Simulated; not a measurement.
The system is LaAg.

```
CELL_PARAMETERS angstrom
3.76000 0.00000 0.00000
0.00000 3.76000 0.00000
0.00000 0.00000 3.76000
ATOMIC_POSITIONS crystal
La 0.50000 0.50000 0.50000
Ag 0.00000 0.00000 0.00000
```

| Item | Value |
| --- | --- |
| Program | unnamed code |
| Task | relaxation of cell and atoms |
| Functional | PBE |
| Potentials or basis | built-in PAW |
| Cutoff | 420 eV (not typed: the program's choice for these potentials) |
| k mesh | 7 × 7 × 7 |
| Occupations | fermi-dirac, width 0.05 eV |
| Spin | no spin polarisation |

At the start: volume 26.58 Å³/atom.

Task: How do energy, volume and symmetry change on relaxing?

Result: It ends after 5 steps and the volume is 28.11 Å³/atom (+5.7 %); space group Pm-3m (No. 221, to 0.05 Å).

Step by step:
| step | energy change (eV) | largest force (eV/Å) | volume (Å³) |
| --- | --- | --- | --- |
| 1 | 0.0000 | 0.0000 | 53.16 |
| 2 | -0.0256 | 0.0000 | 57.15 |
| 3 | -0.0281 | 0.0000 | 56.30 |
| 4 | -0.0281 | 0.0000 | 56.21 |
| 5 | -0.0285 | 0.0000 | 56.21 |

Final structure:
```yaml
crystal:
  lattice:
    - [3.83070, 0.00000, 0.00000]
    - [0.00000, 3.83070, 0.00000]
    - [0.00000, 0.00000, 3.83070]
  atoms:
    - { symbol: La, position: [0.50000, 0.50000, 0.50000] }
    - { symbol: Ag, position: [0.00000, 0.00000, 0.00000] }
```

Caveat: the plane-wave basis is chosen anew once the cell has moved, so the energies of steps on either side of that aren't comparable.

Timing: the PBE cell relaxation behind this (2 atoms in its input) took 3.8 s on 2 threads of Arm Neoverse V2, with a peak memory of 0.34 GiB. Command: `dft run input.yaml --threads 2 --pin off --max-ram 5632MiB --backend cpu --events-out ev --progress --plain --runs-dir out`. The host was shared, and the program was a development build.
